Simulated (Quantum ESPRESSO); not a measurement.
## Cr3As under changes of volume

One of the cells (12.324 Å³/atom); the others are scaled copies at fixed shape and fractional positions:

```
CELL_PARAMETERS angstrom
-1.73572 1.73572 4.09065
1.73572 -1.73572 4.09065
1.73572 1.73572 -4.09065
ATOMIC_POSITIONS crystal
As 0.00000 0.00000 0.00000
Cr 0.50000 0.50000 0.00000
Cr 0.25000 0.75000 0.50000
Cr 0.75000 0.25000 0.50000
```

The cell comes from a database or a generator and needn't be the stable form of this composition.

| Quantity | Value |
| --- | --- |
| Program | Quantum ESPRESSO 7.5 |
| Functional | PBEsol |
| Potentials or basis | GBRV 1.5 PBEsol |
| Cutoff | 612 eV |
| Density cutoff | 4898 eV |
| k mesh | 11 × 11 × 11 |
| Occupations | fermi-dirac, width 0.05 eV |
| Spin | collinear spin, ferromagnetic start |
| Starting moments | [0.0, 3.0, 3.0, 3.0] μB |

```csv
volume (Å³/atom),energy over the lowest point (meV/atom),pressure (GPa),moment (μB per cell)
11.585,?,?,?
11.831,0.00,0.7,0.77
12.078,2.45,-3.9,0.80
12.324,11.49,-7.9,0.83
12.570,26.31,-11.4,0.87
12.817,46.13,-14.4,0.91
13.063,70.31,-17.1,0.94
```

Task: What does the run at 11.585 Å³/atom give?

Result: Energy over the lowest point 5.02 meV/atom; pressure 5.8 GPa; moment 0.73 μB per cell.

Worked out: A Birch-Murnaghan fit of order 3 (a polynomial in V^(-2/3)) to the other rows has its minimum at 11.87 Å³/atom with B0 = V·E''(V) = 232 GPa and B' = 5.6 at fixed shape and positions, which overstates the stiffness. It gives 5.11 meV/atom at 11.585 Å³/atom, against the run's 5.02, and -dE/dV = 6.0 GPa, against 5.8. A straight line through the other rows of the moment, of slope 0.141 μB per Å³/atom, extrapolates to 0.73 μB, against the run's 0.73.

Energies are extrapolated to zero smearing.

Cost: 7 timed runs behind this (PBEsol single point; inputs of 4 atoms) needed 6.2 to 7.7 min of wall time each (median 6.8 min), on 2 MPI ranks of Intel Xeon at 2.7 GHz. Launch command: `OMP_NUM_THREADS=1 mpirun -n 2 pw.x -nk 2 -in pw.in > pw.out`. The hosts were shared with other jobs, which can slow a run.
